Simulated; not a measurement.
# Structures of GaIr: which is lowest?

Plane-wave DFT with scalar-relativistic PAW potentials, cutoff 420 eV, Γ-centred meshes chosen by cell and gap, Gaussian smearing with energies taken to zero width. Every cell was relaxed (cell and atoms) in a run of its own, within the symmetry of its start. Functional: PBE.

Relaxed structures (starts from databases or built by putting these elements on another compound's sites):
A. Fm-3m, 2 atoms in the computed cell, a = 5.074 Å; sites (symmetry × multiplicity) Ga m-3m × 4, Ir m-3m × 4; start: built
B. R-3m, 2 atoms in the computed cell, a = 2.884 Å, c = 12.262 Å; sites (symmetry × multiplicity) Ga -3m × 3, Ir -3m × 3; start: built
C. Pm-3m, 2 atoms in the computed cell, a = 3.057 Å; sites (symmetry × multiplicity) Ga m-3m × 1, Ir m-3m × 1; start: database

Rank them by energy. Could pressure change the order?

```csv
structure,group,E − E(lowest) (meV/atom),V (Å³/atom),gap on mesh (eV)
C,Pm-3m,0.0,14.29,0.00
B,R-3m,120,14.73,0.00
A,Fm-3m,548,16.33,0.00
```

C is lowest, 120 meV/atom under B. The lowest is also the densest of these, so pressure wouldn't bring one of the others in at first order. Other structures may lie lower than all of these, and vibrations aren't counted.

Spin-orbit coupling is left out, which matters for the bands of heavy elements.

Run times: 3 timed runs behind this (PBE cell relaxation; inputs of 2 atoms) took 16 s to 3.9 min of wall time each, on one thread of Arm Neoverse V1. Launch command: `dft run input.yaml --threads 1 --pin off --max-ram 2560MiB --backend cpu --events-out ev --progress --plain --runs-dir out`. The hosts were shared, so the times are rough. The program was a development build.
